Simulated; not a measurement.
A plane-wave DFT run (scalar-relativistic PAW potentials unless the input names others): input and command.

```yaml
crystal:
  lattice:
    - [3.0087429302, 0.0, 0.0]
    - [-1.5043714651, 2.605647811, 0.0]
    - [0.0, 0.0, 14.7386545346]
  atoms:
    - { symbol: Ti, position: [0.3333333333, 0.6666666667, 0.8408050735] }
    - { symbol: Ti, position: [0.6666666667, 0.3333333333, 0.3408050735] }
    - { symbol: Ti, position: [0.6666666667, 0.3333333333, 0.1591949265] }
    - { symbol: Ti, position: [0.3333333333, 0.6666666667, 0.6591949265] }
    - { symbol: Ti, position: [0.0, 0.0, 0.0] }
    - { symbol: Ti, position: [0.0, 0.0, 0.5] }
    - { symbol: C, position: [0.6666666667, 0.3333333333, 0.913126386] }
    - { symbol: C, position: [0.3333333333, 0.6666666667, 0.413126386] }
    - { symbol: C, position: [0.6666666667, 0.3333333333, 0.586873614] }
    - { symbol: C, position: [0.3333333333, 0.6666666667, 0.086873614] }
basis:
  ecutwfc: "50 eV"
kpoints:
  mp_grid: { grid: [12, 12, 4] }
hamiltonian:
  xc: r2scan
scf:
  occupations: { method: gaussian, width: 0.1 }
  max_iter: 80
output:
  forces: true
  eigenvalues: true
  stress: true
```

```bash
dft run input.yaml --threads 2 --pin off --max-ram 5120MiB --backend cpu --events-out ev --progress --plain --runs-dir out
```

Abridged log:
```
Basis set: ecut = 50 eV, 95 PW (Γ), exchange–correlation on 32×32×144 points (64 copies of the dense FFT grid, shifted against one another)
Bands: 54, of which v1, the nominal top of the filled ones, is band 44 counted from 1 (43 counted from 0)
Symmetry: 24 space group operations
k-points: 57 of 576
SCF iter   1: F=—  HF=-14952.582149 eV  |F-HF|=—  |Δ(HF+E_count)|=         —  Δρ=9.57e-1  dr2=8.91e2  dr2_τ=6.01e1  ethr=1.77e-3  ⟨swp⟩=1.0  Hψ=5244  notcnv=0
SCF iter   2: F=—  HF=-14555.341905 eV  |F-HF|=—  |Δ(HF+E_count)|=    3.97e2  Δρ=6.42e-1  dr2=4.28e2  dr2_τ=3.96e0  ethr=1.77e-3  ⟨swp⟩=2.9  Hψ=6826  notcnv=0  defer=194
SCF iter   3: F=—  HF=-14224.464346 eV  |F-HF|=—  |Δ(HF+E_count)|=    3.31e2  Δρ=9.62e-2  dr2=1.38e1  dr2_τ=6.07e-2  ethr=1.77e-3  ⟨swp⟩=4.6  Hψ=8036  notcnv=0  defer=222
SCF iter   4: F=—  HF=-14220.899836 eV  |F-HF|=—  |Δ(HF+E_count)|=    3.56e0  Δρ=1.96e-2  dr2=2.25e-1  dr2_τ=9.42e-3  ethr=1.77e-3  ⟨swp⟩=3.8  Hψ=6761  notcnv=0  defer=228
SCF iter   5: F=—  HF=-14220.884745 eV  |F-HF|=—  |Δ(HF+E_count)|=   1.51e-2  Δρ=3.77e-3  dr2=1.22e-2  dr2_τ=2.51e-4  ethr=2.56e-4  ⟨swp⟩=2.0  Hψ=3401  notcnv=0  defer=226
SCF iter   6: F=—  HF=-14220.886648 eV  |F-HF|=—  |Δ(HF+E_count)|=   1.90e-3  Δρ=7.41e-4  dr2=9.18e-4  dr2_τ=2.82e-6  ethr=1.38e-5  ⟨swp⟩=2.0  Hψ=3806  notcnv=0  defer=226
SCF iter   7: F=—  HF=-14220.886703 eV  |F-HF|=—  |Δ(HF+E_count)|=   5.46e-5  Δρ=9.99e-5  dr2=1.39e-5  dr2_τ=1.32e-6  ethr=1.04e-6  ⟨swp⟩=2.0  Hψ=3525  notcnv=0  defer=226
SCF iter   8: F=—  HF=-14220.886690 eV  |F-HF|=—  |Δ(HF+E_count)|=   1.32e-5  Δρ=2.67e-5  dr2=1.06e-6  dr2_τ=6.08e-9  ethr=1.58e-8  ⟨swp⟩=2.0  Hψ=4103  notcnv=0  defer=226
SCF iter   9: F=-14220.886689 eV  HF=-14220.886689 eV  |F-HF|=2.22e-8  |Δ(HF+E_count)|=   3.57e-7  Δρ=3.97e-6  dr2=3.22e-8  dr2_τ=1.97e-10  ethr=1.14e-10  ⟨swp⟩=12.6  Hψ=13743  notcnv=0
the search or the solves at the SCF's close seem to have found levels that the self-consistency loop had missed (the run counts 2). By its estimate they hold under 1e-12 electrons; where the run keeps them, the occupations were computed again with them
SCF 1 converged in 9 iterations: F = -14220.886689 eV  dr2 = 3.22e-8
SCF converged after 9 iterations
Free energy (F): -14220.886689 eV
Harris-Foulkes:  -14220.886689 eV  (|F-HF|=2.22e-8)
Internal energy: -14220.857558 eV  (E = F + TS)
E sigma→0 (E₀):  -14220.872124 eV
Entropy (-TS):   -0.029131 eV (-2.913 meV/atom)
Fermi energy:    24.734676 eV
--- Forces (eV/Å), atoms counted from 1 ---
  atom   1  Ti     0.00000000     0.00000000     3.73083749
  atom   2  Ti     0.00000000     0.00000000     3.73083749
  atom   3  Ti     0.00000000     0.00000000    -3.73083749
  atom   4  Ti     0.00000000     0.00000000    -3.73083749
  atom   5  Ti     0.00000000     0.00000000     0.00000000
  atom   6  Ti     0.00000000     0.00000000     0.00000000
  atom   7  C      0.00000000     0.00000000     4.59897882
  atom   8  C      0.00000000     0.00000000     4.59897882
  atom   9  C      0.00000000     0.00000000    -4.59897882
  atom  10  C      0.00000000     0.00000000    -4.59897882
--- Stress (GPa, compression-positive) ---
    -2093.079033       0.000000       0.000000
        0.000000   -2093.079033       0.000000
        0.000000       0.000000   -2107.121666
  P = ⅓ Tr σ = -2097.7599 GPa (-20977.599 kbar)
```

Task: What is wrong with this input?

Result: The fault is a cutoff far too low (basis.ecutwfc: 500 → "50 eV", the first being the value of the sound run). Setting it back cures it. The log, from which this was withheld above, says: «Warning: basis.ecutwfc = 50 eV is below the records' recommended 500 eV, and the density's cutoff is lower with it unless basis.ecutrho_ratio is high enough to keep the records' density cutoff: compare with a run at a higher cutoff» The run converged all the same, with an energy at zero smearing 182.0 eV/atom above the reference's, pressure -2097.76 GPa, largest force 4.599 eV/Å, no gap on the mesh, so convergence alone doesn't show that an input is right. A reference run on usual settings, whose relaxation ended at this geometry, converged, and the end of its own relaxation has pressure 10.42 GPa, largest force 0.001 eV/Å, no gap on the mesh (its cell was held, or driven to that pressure on purpose).

Time: 5.3 s on 2 threads of Intel(R) Xeon(R) Processor @ 2.50GHz (Skylake/Cascade Lake), on a shared host, peak memory 0.35 GiB.